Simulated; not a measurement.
The system is MgAl2C2.

```
Al Mg C
1.0
     3.37700    0.00000    0.00000
    -1.68850    2.92457    0.00000
     0.00000    0.00000    5.81700
Al Mg C
2 1 2
Direct
  0.66667 0.33333 0.62270
  0.33333 0.66667 0.37730
  0.00000 0.00000 0.00000
  0.66667 0.33333 0.26540
  0.33333 0.66667 0.73460
```

* Program: an electronic-structure code
* Task: single point
* Functional: PBE
* Potentials or basis: all-electron LAPW, scalar-relativistic
* Cutoff: 294 eV (chosen from the basis error)
* Basis error allowed: 0.001 eV/atom
* k mesh: 9 × 9 × 5
* Occupations: fermi-dirac, width 0.05 eV
* Spin: no spin polarisation

On this cell: pressure 3.0 GPa; largest force 3.065 eV/Å; band gap on the k mesh 1.64 eV, indirect (least direct gap 2.58 eV).

The same run follows on a disturbed copy (atoms moved at random, drawn with an rms of 0.05 Å):

```
Al Mg C
1.0
     3.37700    0.00000    0.00000
    -1.68850    2.92457    0.00000
     0.00000    0.00000    5.81700
Al Mg C
2 1 2
Direct
  0.64301 0.30830 0.62562
  0.32966 0.65056 0.37311
  0.02420 0.02226 0.00541
  0.66109 0.33667 0.26472
  0.32234 0.65709 0.73446
```

**Question.** What changes?

**Answer.** The energy moves by -8.9 meV/atom; pressure 2.9 GPa; largest force 2.931 eV/Å; band gap on the k mesh 1.55 eV, indirect (least direct gap 2.59 eV).

Forces on the atoms (eV/Å):
```
Al   0.464  0.746  2.796
Al  -0.668  0.470 -2.396
Mg  -0.157 -0.274 -0.274
C    0.412 -0.559  0.703
C   -0.051 -0.383 -0.830
```

Stress tensor (GPa, compression positive):
```
 3.52 -1.46  0.42
-1.46  3.85  1.18
 0.42  1.18  1.23
```

Caveats: an odd mesh through Γ misses points on the zone boundary, where band edges often lie; forces of over 1 eV/Å show positions far from the minimum, so gaps and moduli don't describe the material at rest (some runs).

Of two timed runs behind this (PBE single point; inputs of 5 atoms), the shorter took 9.9 s of wall time and the longer 60 s, on 4 threads of AMD EPYC 7R43 (Zen 3). Launch command: `dft run input.yaml --threads 4 --pin off --max-ram 12288MiB --backend cpu --events-out ev --progress --plain --runs-dir out`. The hosts were shared, so the times are rough. The program was a development build.
